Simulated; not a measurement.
# InP (P6_3mc): notebook

The runs below take InP through band structure, Born charges, single point, equation of state, with PBEsol, PBE.

All numbers are computed with an electronic-structure code; they aren't measurements. Logs are shortened: lines on timing, memory, paths and dates and some standing lists are left out, and cuts for length are marked.

### 1 Starting point

Symmetry: P6_3mc, No. 186, hexagonal system. The conventional cell has a = 4.168 Å, b = 4.168 Å, c = 6.840 Å, α = 90.00°, β = 90.00°, γ = 120.00°. Around In (site symmetry 3m) lie 4 P at 2.55 to 2.56 Å. Around P (site symmetry 3m) lie 4 In at 2.55 to 2.56 Å.

Measurements of this composition are mostly on another form, of space group No. 216.

### 2 Band structure, PBEsol

Contents of input.yaml:

```yaml
crystal:
  lattice:
    - [4.1681106533, 0.0, 0.0]
    - [-2.0840553266, 3.6096897115, 0.0]
    - [0.0, 0.0, 6.83999007]
  atoms:
    - { symbol: In, position: [0.3333333333, 0.6666666667, 0.00019625] }
    - { symbol: In, position: [0.6666666667, 0.3333333333, 0.50019625] }
    - { symbol: P, position: [0.3333333333, 0.6666666667, 0.37480475] }
    - { symbol: P, position: [0.6666666667, 0.3333333333, 0.87480475] }
hamiltonian:
  xc: pbesol
  pseudopotentials: { kind: paw }
kpoints:
  mp_grid: { grid: [7, 7, 4] }
  band_path:
    path:
      - [[0.0, 0.0, 0.0], [0.5, 0.0, 0.0], [0.3333333333, 0.3333333333, 0.0], [0.0, 0.0, 0.0], [0.0, 0.0, 0.5], [0.5, 0.0, 0.5], [0.3333333333, 0.3333333333, 0.5], [0.0, 0.0, 0.5]]
      - [[0.5, 0.0, 0.5], [0.5, 0.0, 0.0]]
      - [[0.3333333333, 0.3333333333, 0.0], [0.3333333333, 0.3333333333, 0.5]]
    npoints: 14
scf:
  occupations: { method: fermi_dirac, width: 0.05 }
  n_extra_bands: 10
output:
  forces: true
  stress: true
  eigenvalues: true
  fatbands: false
```

Potentials or basis: built-in PAW.

Started as:

```
$ dft run input.yaml --threads 2 --pin off --max-ram 5120MiB --backend cpu --events-out ev --progress --plain --runs-dir out
```

Output:

```text
Warning: RAYON_NUM_THREADS=2 ignored (pool sized by the plan → 2); use --threads N
scf.n_extra_bands = 10 over 18 filled bands (N_el = 36.0): the run solves 28 bands
Engine: dft, aarch64-unknown-linux-gnu
Pseudopotentials: kind: paw
Pseudopotential: In, paw, valence charge 13, recommended cutoff 420 eV (normal), In.paw
Pseudopotential: P, paw, valence charge 5, recommended cutoff 420 eV (normal), P.paw
Functional definition: PBEsol
  exchange = pbesol_x
  correlation = pbesol_c
Crystal: 4 atoms, lattice volume = 102.912 Å³
Basis set: ecut = 420 eV, 1985 PW (Γ), exchange–correlation on 60×60×96 points (8 copies of the dense FFT grid, shifted against one another)
Bands: 28, of which v1, the nominal top of the filled ones, is band 18 counted from 1 (17 counted from 0)
Symmetry: 12 space group operations
Space group: P63mc (ITA 186), of the structure as read, at distance tolerance 4.7e-5 Å
k-points: 24 of 196 (time reversal used)
Non-local potential: In, projectors of the file, l = 0: 2, l = 1: 2, l = 2: 2, l = 3: 2
Non-local potential: P, projectors of the file, l = 0: 2, l = 1: 2, l = 2: 2
PAW form: soft (Blöchl's): semilocal exchange-correlation on the pseudo side does not see the compensation charge
PAW frozen core: In, regenerated for the run's functional, and the local potential with it (the file was generated under x = pbe(κ = 0.804, μ = 0.2195149727645171), c = pbe(β = 0.06672455060314922))
PAW frozen core: P, regenerated for the run's functional, and the local potential with it (the file was generated under x = pbe(κ = 0.804, μ = 0.2195149727645171), c = pbe(β = 0.06672455060314922))
PAW one-centre angular grid: In, 590 points (default); XC on 64 Gauss nodes
PAW one-centre angular grid: P, 110 points (default); XC on 64 Gauss nodes
Initial density: superposition of atomic densities (neutral atoms: chi_scale 0, normalization atom), corrected by the library's trained network
Initial wavefunctions: pseudopotential atomic-orbital guess
Functional: x = pbesol(κ = 0.804, μ = 0.12345679012345678), c = pbesol(β = 0.046)
SCF iter   1: F=—  HF=-12531.724598 eV  |F-HF|=—  |Δ(HF+E_count)|=         —  Δρ=5.27e-3  dr2=5.02e-2  ethr=1.77e-3  ⟨swp⟩=7.5  Hψ=3956  notcnv=0  defer=15
preconditioner: auto → Resta (q_TF=auto, 2.290 Å⁻¹)  ε∞=3.1  [insulator: Δε(μ)=0.517 eV  Ē_g=15.294 eV  σ=0.050 eV  W_gap=0.99  n_scr=22 (ndim 8)  ℏωp=22.0 eV  f_vac=0.034  D(μ)=0.00/eV (n_scr^D=0)  ε∞_Penn≈3.1]
SCF iter   2: F=—  HF=-12531.707503 eV  |F-HF|=—  |Δ(HF+E_count)|=   1.71e-2  Δρ=2.23e-3  dr2=7.08e-3  ethr=1.39e-4  ⟨swp⟩=2.2  Hψ=1129  notcnv=0  defer=69
SCF iter   3: F=—  HF=-12531.705769 eV  |F-HF|=—  |Δ(HF+E_count)|=   1.73e-3  Δρ=5.87e-4  dr2=4.13e-4  ethr=1.97e-5  ⟨swp⟩=2.1  Hψ=1029  notcnv=0  defer=69
SCF iter   4: F=—  HF=-12531.705799 eV  |F-HF|=—  |Δ(HF+E_count)|=   3.02e-5  Δρ=2.55e-4  dr2=9.91e-5  ethr=1.15e-6  ⟨swp⟩=3.0  Hψ=1098  notcnv=0  defer=69
SCF iter   5: F=—  HF=-12531.705870 eV  |F-HF|=—  |Δ(HF+E_count)|=   7.04e-5  Δρ=5.60e-5  dr2=3.89e-6  ethr=2.75e-7  ⟨swp⟩=2.0  Hψ=834  notcnv=0  defer=69
SCF iter   6: F=-12531.705873 eV  HF=-12531.705873 eV  |F-HF|=1.95e-7  |Δ(HF+E_count)|=   2.78e-6  Δρ=7.73e-6  dr2=9.32e-8  ethr=2.78e-10  ⟨swp⟩=10.5  Hψ=3939  notcnv=0
SCF 1 converged in 6 iterations: F = -12531.705873 eV  dr2 = 9.32e-8
NSCF: frozen V_eff on 129 k-points
SCF converged after 6 iterations
Free energy (F): -12531.705873 eV
Harris-Foulkes:  -12531.705873 eV  (|F-HF|=1.95e-7)
Internal energy: -12531.705833 eV  (E = F + TS)
E sigma→0 (E₀):  -12531.705853 eV
Entropy (-TS):   -0.000039 eV (-0.010 meV/atom)
Fermi energy:    6.963763 eV
--- Per-component energies (eV) ---
  E_band       = -115.898807
  E_kinetic    = 625.964498
  E_local      = -2829.590236  (includes V_loc(G=0)·N_el)
  E_nonlocal   = 805.471831
  E_hartree    = 1112.778000
  E_xc         = -547.658475
  E_vxc        = -319.600030  (∫ρ·V_xc dr)
  E_paw        = -9278.144550  (= ΣΔE_a)
  E_vpaw       = -623.703948  (= ΣTr[D̂ρ^β])
  E_aug_tail   = 0.000057  (compensation charges beyond the density's cutoff)
  E_ewald      = -2421.090957
  E_core_change = 0.563997  (= ΣΔE_core)
  E_smearing   = -0.000039  (= −TS)
  E_closure    = -0.000000  (closes the sum)
  Σ components = -12531.705873   (vs F -12531.705873, Δ=0.00e0)
--- Forces (eV/Å), atoms counted from 1 ---
  atom   1  In     0.00000000    -0.00000000    -0.00267755
  atom   2  In     0.00000000     0.00000000    -0.00267755
  atom   3  P      0.00000000    -0.00000000     0.00268983
  atom   4  P      0.00000000     0.00000000     0.00268983
  max |Σ_I F_I| component: 2.46e-5 eV/Å
--- Stress (GPa, compression-positive) ---
       -0.887111      -0.000000      -0.000000
       -0.000000      -0.887111       0.000000
        0.000000       0.000000      -0.906045
  P = ⅓ Tr σ = -0.8934 GPa (-8.934 kbar)
--- Band table (eV; the first three rows and the last of 24) ---
  k-point 0: bands = ["-7.6122", "-7.4991", "-7.4927", "-7.4927", "-7.4714", "-7.4714", "-7.3705", "-7.3705", "-7.3383", "-7.3383", "-4.7858", "-3.1023", "0.9310", "5.6449", "5.6449", "6.5562", "6.6626", "6.6626", "7.2224", "7.7596", "10.5371", "10.5371", "10.8284", "12.0361", "12.0361", "14.1523", "14.3296", "14.3296"]
  k-point 1: bands = ["-7.5960", "-7.5161", "-7.4903", "-7.4903", "-7.4753", "-7.4753", "-7.3651", "-7.3651", "-7.3423", "-7.3423", "-4.6131", "-3.4748", "1.6127", "4.9992", "5.7708", "5.7708", "6.4838", "6.4838", "7.9201", "8.3346", "10.6918", "10.6944", "10.6944", "11.7115", "11.7115", "13.3068", "14.6998", "14.8134"]
  k-point 2: bands = ["-7.5565", "-7.5565", "-7.4835", "-7.4835", "-7.4835", "-7.4835", "-7.3530", "-7.3530", "-7.3530", "-7.3530", "-4.1278", "-4.1278", "3.1562", "3.1562", "6.1019", "6.1019", "6.1019", "6.1019", "8.3340", "8.3340", "11.1315", "11.1315", "11.1315", "11.1315", "11.7225", "11.7225", "15.3437", "15.3437"]
  k-point 23: bands = ["-7.6325", "-7.6325", "-7.4425", "-7.4425", "-7.4356", "-7.4356", "-7.3642", "-7.3642", "-7.3503", "-7.3503", "-2.6689", "-2.6689", "1.0695", "1.0695", "3.6071", "3.6071", "5.1700", "5.1700", "9.1086", "9.1086", "11.2476", "11.2476", "11.9655", "11.9655", "13.3126", "13.3126", "15.3285", "15.3285"]
```

Wall time 9.6 s (2 threads of Arm Neoverse V2, shared host); peak memory 0.43 GiB.

What came out:

* Free energy: -12531.7059 eV
* Pressure: -0.9 GPa
* Band gap on the k mesh: 0.56 eV, direct
* Band gap along the path: 0.56 eV, direct

Forces on the atoms (eV/Å):
```
In   0.000  0.000 -0.003
In   0.000  0.000 -0.003
P    0.000  0.000  0.003
P    0.000  0.000  0.003
```

Levels at the corners of the path, in eV from the valence-band top:
```tsv
point	band 16	band 17	band 18	band 19	band 20	band 21
Γ	-0.11	0.00	0.00	0.56	1.10	3.87
M	-2.31	-1.95	-0.99	1.75	2.43	3.58
K	-2.54	-2.54	-2.30	2.50	4.19	4.19
Γ	-0.11	0.00	0.00	0.56	1.10	3.87
A	-0.56	-0.56	-0.56	1.67	1.67	4.47
L	-1.80	-1.74	-1.74	1.66	1.66	3.21
H	-3.22	-1.44	-1.44	2.43	2.43	4.55
A	-0.56	-0.56	-0.56	1.67	1.67	4.47
L	-1.80	-1.74	-1.74	1.66	1.66	3.21
M	-2.31	-1.95	-0.99	1.75	2.43	3.58
K	-2.54	-2.54	-2.30	2.50	4.19	4.19
H	-3.22	-1.44	-1.44	2.43	2.43	4.55
```

Caveat: spin-orbit coupling is left out, which moves the levels of the heavy elements; the PAW data sets come from PBE, with cores solved anew for the run's functional, which leaves a small shift of forces and pressure. Expect the measured gap to be larger: semilocal functionals such as PBEsol lack the derivative discontinuity.

### 3 Born charges, PBEsol

Contents of input.yaml:

```yaml
crystal:
  lattice:
    - [4.1681106533, 0.0, 0.0]
    - [-2.0840553266, 3.6096897115, 0.0]
    - [0.0, 0.0, 6.83999007]
  atoms:
    - { symbol: In, position: [0.3333333333, 0.6666666667, 0.00019625] }
    - { symbol: In, position: [0.6666666667, 0.3333333333, 0.50019625] }
    - { symbol: P, position: [0.3333333333, 0.6666666667, 0.37480475] }
    - { symbol: P, position: [0.6666666667, 0.3333333333, 0.87480475] }
hamiltonian:
  xc: pbesol
  pseudopotentials: { kind: paw }
kpoints:
  mp_grid: { grid: [7, 7, 4] }
scf:
  occupations: { method: fixed }
output:
  eigenvalues: true
dielectric:
  method: response
```

Potentials or basis: built-in PAW.

Started as:

```
$ dft run input.yaml --threads 2 --pin off --max-ram 5120MiB --backend cpu --events-out ev --progress --plain --runs-dir out
```

Output:

```text
Warning: RAYON_NUM_THREADS=2 ignored (pool sized by the plan → 2); use --threads N
[... 7 set-up lines as earlier in the session ...]
Crystal: 4 atoms, lattice volume = 102.912 Å³
Basis set: ecut = 420 eV, 1985 PW (Γ), exchange–correlation on 60×60×96 points (8 copies of the dense FFT grid, shifted against one another)
Bands: 22, of which v1, the nominal top of the filled ones, is band 18 counted from 1 (17 counted from 0)
[... 1 set-up line as earlier in the session ...]
k-points: 60 of 196 (irreducible under 2 space group operations, time reversal used)
[... 6 set-up lines as earlier in the session ...]
[... 54 lines left out ...]
  Σ components = -12531.705867   (vs F -12531.705867, Δ=0.00e0)
--- Band table (eV; the first three rows and the last of 60) ---
  k-point 0: bands = ["-7.6123", "-7.4992", "-7.4928", "-7.4928", "-7.4715", "-7.4715", "-7.3707", "-7.3707", "-7.3384", "-7.3384", "-4.7859", "-3.1024", "0.9309", "5.6448", "5.6448", "6.5560", "6.6625", "6.6625", "7.2222", "7.7595", "10.5370", "10.5370"]
  k-point 1: bands = ["-7.5961", "-7.5162", "-7.4904", "-7.4904", "-7.4754", "-7.4754", "-7.3652", "-7.3652", "-7.3424", "-7.3424", "-4.6132", "-3.4749", "1.6126", "4.9991", "5.7707", "5.7707", "6.4837", "6.4837", "7.9200", "8.3345", "10.6917", "10.6943"]
  k-point 2: bands = ["-7.5566", "-7.5566", "-7.4836", "-7.4836", "-7.4836", "-7.4836", "-7.3531", "-7.3531", "-7.3531", "-7.3531", "-4.1279", "-4.1279", "3.1561", "3.1561", "6.1018", "6.1018", "6.1018", "6.1018", "8.3339", "8.3339", "11.1315", "11.1315"]
  k-point 59: bands = ["-7.6448", "-7.6058", "-7.4604", "-7.4559", "-7.4321", "-7.4274", "-7.3766", "-7.3663", "-7.3498", "-7.3354", "-3.4137", "-2.6330", "1.1449", "2.1225", "3.6742", "4.1209", "4.9926", "5.4403", "8.8923", "9.7192", "10.4736", "10.9580"]
--- Dielectric response (ions clamped): 3 representative field directions + reference, inside a basis on a mesh of 1568 k-points (Σ response iterations 12) ---
  ε∞ (high-frequency dielectric tensor):
       11.084128    -0.000000    -0.000000
       -0.000000    11.084128     0.000000
        0.000000    -0.000000    11.432324
  Born effective charges Z* (e; rows j = field, columns β = displacement):
    site 0:
         2.39058   -0.00000    0.00000
        -0.00000    2.39058   -0.00000
         0.00000    0.00000    2.61368
    site 1:
         2.39058   -0.00000    0.00000
        -0.00000    2.39058   -0.00000
        -0.00000    0.00000    2.61368
    site 2:
        -2.39058    0.00000   -0.00000
         0.00000   -2.39058    0.00000
        -0.00000   -0.00000   -2.61368
    site 3:
        -2.39058    0.00000    0.00000
         0.00000   -2.39058    0.00000
         0.00000    0.00000   -2.61368
  Z* charge neutrality: 6.813e-2 e pre-enforcement
  solved inside a basis spanned on kpoints, on 14×14×8 k-points transformed towards the longest dipole, which do not settle them: ε∞ is read to err by 4.2e-1, Z* by 3.3e-1 e (field_mesh: kpoints solves on kpoints); Z* is corrected for what the basis lacks
```

It took 92 s on 2 threads of Arm Neoverse V2, shared host; peak memory 1.6 GiB.

What came out:

```yaml
Free_energy: -12531.7059 eV
Band_gap_on_the_k_mesh: 0.56 eV, direct
```

Caveat: odd divisions of the mesh miss points on the zone boundary, where band edges often lie, so the gap on the mesh can be too wide; spin-orbit coupling is left out, which moves the levels of the heavy elements; the PAW data sets come from PBE, with cores solved anew for the run's functional, which leaves a small shift of forces and pressure. Expect the measured gap to be larger: semilocal functionals such as PBEsol lack the derivative discontinuity.

### 4 Single point, PBE, 24.18 Å³/atom (volume scaled by 0.94)

Contents of input.yaml:

```yaml
crystal:
  lattice:
    - [4.0830232956, 0.0, 0.0]
    - [-2.0415116477, 3.5360018982, 0.0]
    - [0.0, 0.0, 6.7003592563]
  atoms:
    - { symbol: In, position: [0.3333333333, 0.6666666667, 0.00019625] }
    - { symbol: In, position: [0.6666666667, 0.3333333333, 0.50019625] }
    - { symbol: P, position: [0.3333333333, 0.6666666667, 0.37480475] }
    - { symbol: P, position: [0.6666666667, 0.3333333333, 0.87480475] }
hamiltonian:
  xc: pbe
  pseudopotentials: { kind: nc, accuracy: standard }
kpoints:
  mp_grid: { grid: [7, 7, 4] }
scf:
  occupations: { method: fermi_dirac, width: 0.05 }
output:
  forces: true
  stress: true
  eigenvalues: true
```

Potentials or basis: PseudoDojo standard (PBE files).

Started as:

```
$ dft run input.yaml --threads 2 --pin off --max-ram 5120MiB --backend cpu --events-out ev --progress --plain --runs-dir out
```

Output:

```text
Warning: RAYON_NUM_THREADS=2 ignored (pool sized by the plan → 2); use --threads N
[... 1 set-up line as earlier in the session ...]
Pseudopotentials: kind: nc
Pseudopotential: In, nc, valence charge 13, recommended cutoff 952.398519 eV (normal), In.nc.paw (PseudoDojo's, or run here from an input of PseudoDojo's; its table is named by hamiltonian.pseudopotentials.accuracy)
Pseudopotential: P, nc, valence charge 5, recommended cutoff 598.650497 eV (normal), P.nc.paw (PseudoDojo's, or run here from an input of PseudoDojo's; its table is named by hamiltonian.pseudopotentials.accuracy)
Functional definition: PBE
  parameter kappa = 0.804
  parameter beta = 0.06672455060314922
  exchange = pbe_x(kappa = kappa, mu = beta*pi^2/3)
  correlation = pbe_c(beta = beta)
Crystal: 4 atoms, lattice volume = 96.737 Å³
Basis set: ecut = 952.398519 eV, 6459 PW (Γ), exchange–correlation on 90×90×144 points (8 copies of the dense FFT grid, shifted against one another)
Bands: 22, of which v1, the nominal top of the filled ones, is band 18 counted from 1 (17 counted from 0)
[... 1 set-up line as earlier in the session ...]
Space group: P63mc (ITA 186), of the structure as read, at distance tolerance 4.6e-5 Å
k-points: 24 of 196 (time reversal used)
Non-local potential: In, projectors of the file, l = 0: 2, l = 1: 2, l = 2: 2
[... 1 set-up line as earlier in the session ...]
Initial density: superposition of atomic densities (chi_scale 0.1, normalization cell, long waves kept (reshape's long-wave potential 0.00 eV rms))
[... 1 set-up line as earlier in the session ...]
Functional: x = pbe(κ = 0.804, μ = 0.2195149727645171), c = pbe(β = 0.06672455060314922)
SCF iter   1: F=—  HF=-3994.629437 eV  |F-HF|=—  |Δ(HF+E_count)|=         —  Δρ=3.51e-2  dr2=1.84e0  ethr=3.10e-3  ⟨swp⟩=6.6  Hψ=2727  notcnv=0
preconditioner: auto → Resta (q_TF=auto, 2.314 Å⁻¹)  ε∞=3.9  [insulator: Δε(μ)=1.277 eV  Ē_g=13.235 eV  σ=0.050 eV  W_gap=1.00  n_scr=22 (ndim 8)  ℏωp=22.7 eV  f_vac=0.000  D(μ)=0.00/eV (n_scr^D=0)  ε∞_Penn≈3.9]
SCF iter   2: F=—  HF=-3994.204418 eV  |F-HF|=—  |Δ(HF+E_count)|=   4.25e-1  Δρ=1.83e-2  dr2=3.99e-1  ethr=3.10e-3  ⟨swp⟩=3.5  Hψ=1024  notcnv=0
SCF iter   3: F=—  HF=-3994.134318 eV  |F-HF|=—  |Δ(HF+E_count)|=   7.01e-2  Δρ=3.91e-3  dr2=1.75e-2  ethr=1.11e-3  ⟨swp⟩=3.0  Hψ=845  notcnv=0
SCF iter   4: F=—  HF=-3994.140942 eV  |F-HF|=—  |Δ(HF+E_count)|=   6.62e-3  Δρ=7.19e-4  dr2=7.07e-4  ethr=4.87e-5  ⟨swp⟩=2.0  Hψ=809  notcnv=0
SCF iter   5: F=—  HF=-3994.142264 eV  |F-HF|=—  |Δ(HF+E_count)|=   1.32e-3  Δρ=1.27e-4  dr2=1.39e-5  ethr=1.96e-6  ⟨swp⟩=2.5  Hψ=1005  notcnv=0
SCF iter   6: F=—  HF=-3994.142422 eV  |F-HF|=—  |Δ(HF+E_count)|=   1.58e-4  Δρ=4.47e-5  dr2=1.40e-6  ethr=3.87e-8  ⟨swp⟩=4.2  Hψ=1538  notcnv=0
SCF iter   7: F=—  HF=-3994.142424 eV  |F-HF|=—  |Δ(HF+E_count)|=   1.72e-6  Δρ=1.76e-5  dr2=2.14e-7  ethr=3.90e-9  ⟨swp⟩=2.3  Hψ=983  notcnv=0
SCF iter   8: F=-3994.142424 eV  HF=-3994.142424 eV  |F-HF|=5.27e-9  |Δ(HF+E_count)|=   2.38e-7  Δρ=3.56e-6  dr2=1.20e-8  ethr=2.78e-10  ⟨swp⟩=11.1  Hψ=3394  notcnv=0
SCF 1 converged in 8 iterations: F = -3994.142424 eV  dr2 = 1.20e-8
SCF converged after 8 iterations
Free energy (F): -3994.142424 eV
Harris-Foulkes:  -3994.142424 eV  (|F-HF|=5.27e-9)
Internal energy: -3994.142423 eV  (E = F + TS)
E sigma→0 (E₀):  -3994.142423 eV
Entropy (-TS):   -0.000001 eV (-0.000 meV/atom)
Fermi energy:    8.232810 eV
--- Per-component energies (eV) ---
  E_band       = -84.990734
  E_kinetic    = 2419.176328
  E_local      = -2973.535945  (includes V_loc(G=0)·N_el)
  E_nonlocal   = -750.790376
  E_hartree    = 987.268969
  E_xc         = -1204.716593
  E_vxc        = -754.383014  (∫ρ·V_xc dr)
  E_ewald      = -2471.544804
  E_smearing   = -0.000001  (= −TS)
  E_closure    = -0.000000  (closes the sum)
  Σ components = -3994.142424   (vs F -3994.142424, Δ=0.00e0)
--- Forces (eV/Å), atoms counted from 1 ---
  atom   1  In     0.00000000    -0.00000000     0.01701833
  atom   2  In     0.00000000     0.00000000     0.01701833
  atom   3  P      0.00000000    -0.00000000    -0.01703105
  atom   4  P     -0.00000000     0.00000000    -0.01703105
  max |Σ_I F_I| component: 2.54e-5 eV/Å
--- Stress (GPa, compression-positive) ---
        6.620598      -0.000000      -0.000000
       -0.000000       6.620598       0.000000
        0.000000       0.000000       6.649593
  P = ⅓ Tr σ = 6.6303 GPa (66.303 kbar)
--- Band table (eV; the first three rows and the last of 24) ---
  k-point 0: bands = ["-6.8061", "-6.6669", "-6.6600", "-6.6600", "-6.6347", "-6.6347", "-6.5167", "-6.5167", "-6.4774", "-6.4774", "-4.1425", "-2.2803", "1.7088", "6.6144", "6.6144", "7.5988", "7.7114", "7.7114", "8.7135", "9.0343", "11.6599", "11.6599"]
  k-point 1: bands = ["-6.7865", "-6.6883", "-6.6573", "-6.6573", "-6.6393", "-6.6393", "-6.5101", "-6.5101", "-6.4823", "-6.4823", "-3.9544", "-2.7026", "2.4584", "6.0814", "6.7496", "6.7496", "7.5179", "7.5179", "9.1997", "9.7366", "11.8195", "11.8195"]
  k-point 2: bands = ["-6.7384", "-6.7384", "-6.6492", "-6.6492", "-6.6492", "-6.6492", "-6.4953", "-6.4953", "-6.4953", "-6.4953", "-3.4244", "-3.4244", "4.1231", "4.1231", "7.1058", "7.1058", "7.1058", "7.1058", "9.6427", "9.6427", "12.2696", "12.2696"]
  k-point 23: bands = ["-6.8287", "-6.8287", "-6.5991", "-6.5991", "-6.5914", "-6.5914", "-6.5093", "-6.5093", "-6.4923", "-6.4923", "-1.8074", "-1.8074", "1.9096", "1.9096", "4.4275", "4.4275", "6.1035", "6.1035", "10.3354", "10.3354", "12.4260", "12.4260"]
```

Wall time 5.5 s (2 threads of Arm Neoverse V2, shared host); peak memory 0.45 GiB.

Results:

* Free energy: -3994.1424 eV
* Pressure: 6.6 GPa
* Largest force: 0.017 eV/Å
* Band gap on the k mesh: 1.00 eV, direct

Caveat: odd divisions of the mesh miss points on the zone boundary, where band edges often lie, so the gap on the mesh can be too wide; spin-orbit coupling is left out, which moves the levels of the heavy elements.

### 5 Single point, PBE, 24.70 Å³/atom (volume scaled by 0.96)

Edit input.yaml of step 4 so:

```diff
@@ -2,5 +2,5 @@
   lattice:
-    - [4.0830232956, 0.0, 0.0]
-    - [-2.0415116477, 3.5360018982, 0.0]
-    - [0.0, 0.0, 6.7003592563]
+    - [4.1117779281, 0.0, 0.0]
+    - [-2.055888964, 3.5609041404, 0.0]
+    - [0.0, 0.0, 6.7475464396]
   atoms:
```

Started as:

```
$ dft run input.yaml --threads 2 --pin off --max-ram 5120MiB --backend cpu --events-out ev --progress --plain --runs-dir out
```

Run time: 5.6 s. Hardware: 2 threads of Arm Neoverse V2, shared host; peak memory 0.45 GiB.

The run converged. Its results:

| Quantity | Value |
| --- | --- |
| Free energy | -3994.2159 eV |
| Pressure | 4.8 GPa |
| Largest force | 0.011 eV/Å |
| Band gap on the k mesh | 0.88 eV, direct |

Caveat: odd divisions of the mesh miss points on the zone boundary, where band edges often lie, so the gap on the mesh can be too wide; spin-orbit coupling is left out, which moves the levels of the heavy elements.

[end of part 1 of 2]
